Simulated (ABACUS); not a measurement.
Runs of ABACUS 3.10.1 on InP. The structure is hexagonal, space group P6_3mc (No. 186). The conventional cell has a = 4.168 Å, b = 4.168 Å, c = 6.840 Å, α = 90.00°, β = 90.00°, γ = 120.00°. In (site symmetry 3m) is surrounded by 4 P at 2.55 to 2.56 Å. P (site symmetry 3m) is surrounded by 4 In at 2.55 to 2.56 Å. Measurements of this composition are mostly on another form, of space group No. 216.

```tsv
task	level	potentials or basis	cell	k mesh	cutoff (eV)	symmetry key	optimiser	force threshold	max steps	cell moves	mesh quality	gap on the mesh (eV)	pressure (GPa)	relaxed volume (Å³/atom)	largest force (eV/Å)
single point	PBE	PseudoDojo NC SR 0.4.1 PBE standard, plane waves	as given	7 × 7 × 4	966	1	-	-	-	-	not flagged	0.65	1.8	-	-
relaxation of cell and atoms	PBE	PseudoDojo NC SR 0.4.1 PBE standard, plane waves	relaxed	6 × 6 × 3	966	1	ASE BFGS	0.03 eV/Å	60	yes	not flagged	0.49	0.1	(a)	0.01
single point	r2SCAN	SG15 ONCV 1.2 PBE, plane waves	as given	4 × 4 × 3	1116	1	-	-	-	-	coarse	0.69	-1.1	-	(b)
relaxation of cell and atoms	rSCAN	SG15 ONCV 1.2 PBE, plane waves	relaxed	4 × 4 × 3	1116	1	cg	0.01 eV/Å	-	-	coarse	0.77	0.0	(c)	-
```

Alike in all rows: no spin polarisation; smearing fermi-dirac 0.05 eV.

Task: Fill in the values left out.

Result: (a) 26.45; (b) 0.02; (c) 25.31.

Caveats: some runs use coarse meshes; spin-orbit coupling is left out, which moves the levels of the heavy elements; there are fewer bands than atomic start orbitals, so a level may be missed at k points of high symmetry (some runs); the potentials were made for another functional, which shifts forces and pressure (some runs).

A k mesh can miss the band edges, and the runs leave out spin-orbit coupling on In.

Wall time of the runs with 4 atoms in the input: r2SCAN band structure, 13 s; PBE single point, 17 s; PBE cell relaxation, 49 s; rSCAN cell relaxation, 63 s. They ran on 4 MPI ranks of various AMD EPYC and Intel Xeon processors. The times give a sense of scale, and aren't a controlled comparison. The hosts were shared, so the times are rough.
